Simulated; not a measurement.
# What is wrong with this input? (TiCo3)

Intended: TiCo3, PBE, plane waves and PAW. The input:

```yaml
crystal:
  lattice:
    - [3.614, 0.0, 0.0]
    - [0.0, 3.614, 0.0]
    - [0.0, 0.0, 3.614]
  atoms:
    - { symbol: Ti, position: [0.0, 0.0, 0.0], spin: -0.03 }
    - { symbol: Co, position: [0.0, 0.5, 0.5], spin: 0.03 }
    - { symbol: Co, position: [0.5, 0.0, 0.5], spin: 0.03 }
    - { symbol: Co, position: [0.5, 0.5, 0.0], spin: 0.03 }
basis:
  ecutwfc: 420
kpoints:
  mp_grid: { grid: [12, 12, 12] }
hamiltonian:
  xc: pbe
scf:
  occupations: { method: gaussian, width: 0.1 }
  lower_state_search: "off"
output:
  forces: true
  stress: true
  eigenvalues: true
  populations: true
magnetization:
  spin_polarized: true
```

Command:

```bash
dft run input.yaml --threads 1 --pin off --max-ram 2560MiB --backend cpu --events-out ev --progress --plain --runs-dir out
```

Output, shortened (HF is the Harris–Foulkes energy, dr2 the density residual in eV):

```text
k-points: 84 of 1728
Initial density: superposition of atomic densities
Starting moments: Σ|m| = 0.12 μB on 4 of 4 sites
SCF iter   1: HF=-17880.097742 eV  Δρ=4.82e-2 (↑4.66e-2 ↓4.82e-2) dr2=5.88e0  dr2_m=4.53e-4  M=0.065 μB ∫|m|=0.083 μB
spin=Collinear: Kerker preconditioning applied to the charge; magnetization (m = ρ↑ − ρ↓) channel mixes plain (no charge-response kernel on spin).
SCF iter   2: HF=-17879.410453 eV  Δρ=3.63e-2 (↑3.56e-2 ↓3.63e-2) dr2=1.25e0  dr2_m=2.32e-4  M=0.068 μB ∫|m|=0.096 μB
SCF iter   3: HF=-17879.195709 eV  Δρ=1.60e-2 (↑1.56e-2 ↓1.60e-2) dr2=5.94e-1  dr2_m=1.64e-4  M=0.073 μB ∫|m|=0.098 μB
SCF iter   4: HF=-17879.102090 eV  Δρ=9.00e-3 (↑8.82e-3 ↓9.00e-3) dr2=1.09e-1  dr2_m=1.76e-4  M=0.078 μB ∫|m|=0.107 μB
   ...
SCF iter  45: F=-17879.096449 eV  HF=-17879.096449 eV  Δρ=2.20e-6 (↑1.35e-6 ↓2.20e-6) dr2=8.02e-10  dr2_m=1.03e-9  M=0.000 μB ∫|m|=0.000 μB
SCF iter  46: F=-17879.096449 eV  HF=-17879.096449 eV  Δρ=8.94e-7 (↑8.94e-7 ↓5.84e-7) dr2=3.13e-10  dr2_m=8.82e-11  M=0.000 μB ∫|m|=0.000 μB
SCF iter  47: F=-17879.096449 eV  HF=-17879.096449 eV  Δρ=4.02e-7 (↑2.01e-7 ↓4.02e-7) dr2=1.20e-10  dr2_m=1.09e-11  M=0.000 μB ∫|m|=0.000 μB
WARN: the starting moments were not kept: the SCF closed with an absolute magnetisation of 3.6e-5 μB, where they sum to 0.12 μB in size (4 sites). That is at most 0.1 of that sum. Measured as dr2_m measures the in/out step, that magnetisation stands 9.6e-10 eV from none, at or under the dr2_threshold of 1.0e-7 eV: it is no larger than a step whose dr2_m would equal this threshold. The system may hold no moment …
The SCF converged. Along the directions that its mixing steps explored, a Ritz value of the dielectric operator 1 − χ₀K read negative at each of the last 4 readings (its real part and the size of its imaginary part sum to between -0.23 and -0.18).
SCF 1 converged in 47 iterations: F = -17879.096449 eV  dr2 = 1.20e-10
No search for a lower state was made along the close's negative reading: the deck asks for none (scf.lower_state_search: off) (following: asked_to_warn; scf.lower_state_search in the input reference).
SCF converged after 47 iterations
Magnetization: 0.0000 μB (31.5000 up, 31.5000 down)
Absolute magnetization: 0.0000 μB (∫|ρ↑−ρ↓|, with the PAW one-centre terms)
Per-site moments (μB) at R_I (Å): [(-2.4058e-6, 1.0541), (1.0755e-5, 1.0541), (1.0755e-5, 1.0541), (1.0755e-5, 1.0541)]
Free energy (F): -17879.096449 eV
E sigma→0 (E₀):  -17879.081491 eV
Entropy (-TS):   -0.029917 eV (-7.479 meV/atom)
Fermi energy:    17.483369 eV
--- Forces (eV/Å), atoms counted from 1 ---
  atom   1  Ti    -0.00000000     0.00000000     0.00000000
  atom   2  Co     0.00000000    -0.00000000     0.00000000
  atom   3  Co     0.00000000    -0.00000000     0.00000000
  atom   4  Co     0.00000000    -0.00000000     0.00000000
--- Stress (GPa, compression-positive) ---
       -6.470401      -0.000000       0.000000
        0.000000      -6.470401       0.000000
        0.000000       0.000000      -6.470401
  P = ⅓ Tr σ = -6.4704 GPa (-64.704 kbar)
```

Problem. Which fault does the input hold?
A. A cutoff far under the potentials' need
B. A Hubbard U on a shell that the atom lacks
C. A Hubbard U on a species that isn't in the cell
D. A charge on a gapped cell under fixed occupations
E. Starting moments far too small

Solution. E. From so small a seed the loop ended on another magnetic state. The cure is moments near the expected size.

The change to the input:

```diff
 crystal:
   atoms:
-    - { symbol: Ti, position: [0.0, 0.0, 0.0], spin: -0.03 }
-    - { symbol: Co, position: [0.0, 0.5, 0.5], spin: 0.03 }
-    - { symbol: Co, position: [0.5, 0.0, 0.5], spin: 0.03 }
-    - { symbol: Co, position: [0.5, 0.5, 0.0], spin: 0.03 }
+    - { symbol: Ti, position: [0.0, 0.0, 0.0], spin: -0.43 }
+    - { symbol: Co, position: [0.0, 0.5, 0.5], spin: 1.24 }
+    - { symbol: Co, position: [0.5, 0.0, 0.5], spin: 1.24 }
+    - { symbol: Co, position: [0.5, 0.5, 0.0], spin: 1.24 }
 scf:
-  lower_state_search: "off"
```

Result of the mended run: a pressure of -1.49 GPa, no gap, site moments (μB) Ti -0.40, Co +1.12 (×3). The faulty run's energy lay 20.4 meV per atom higher. The faulty run also carried warnings: seeded moment not kept.

The mended run took 71 s on 1 thread of Intel(R) Xeon(R) Processor @ 2.50GHz (Skylake/Cascade Lake), on a shared host, peak memory 0.61 GiB.